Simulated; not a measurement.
A crystal relaxed with r2SCAN in a PAW code has space group I4_1/a:1 (No. 88) and a = 5.410 Å, c = 11.986 Å.

```tsv
atom	site	x	y	z
Sr	4a	0.5000	0.5000	0.5000
Xx	4b	0.0000	0.0000	0.5000
O	16f	0.2363	0.6380	0.6685
```

With r2SCAN the gap is 4.16 eV and direct, at Γ. The HSE06 gap is direct at Γ: 5.25 eV. The PBE gap is direct at Γ: 3.78 eV. Meshes: r2SCAN 6×6×6, HSE06 4×4×4, PBE 6×6×6.

**Question.** Which element is Xx?
A. W
B. Mo
C. Cr

**Answer.** B. Xx is Mo: SrMoO4 (I4_1/a) from a database structure. Sr is surrounded by 8 O at 2.58–2.61 Å; Mo is surrounded by 4 O at 1.77 Å; O is surrounded by 1 Mo at 1.77 Å and 2 Sr at 2.58–2.61 Å.

Calculated for a static, non-magnetic cell.

Spin-orbit coupling is left out.

The meshes of the hybrids are coarse, so their gaps aren't converged to the digits shown.

Run times: 7 timed runs behind this (inputs of 12 atoms) needed 15 s to 4.4 min of wall time each (median 99 s), on 4 threads of Arm Neoverse V2. The hosts were shared, so the times are rough. The program was a development build.
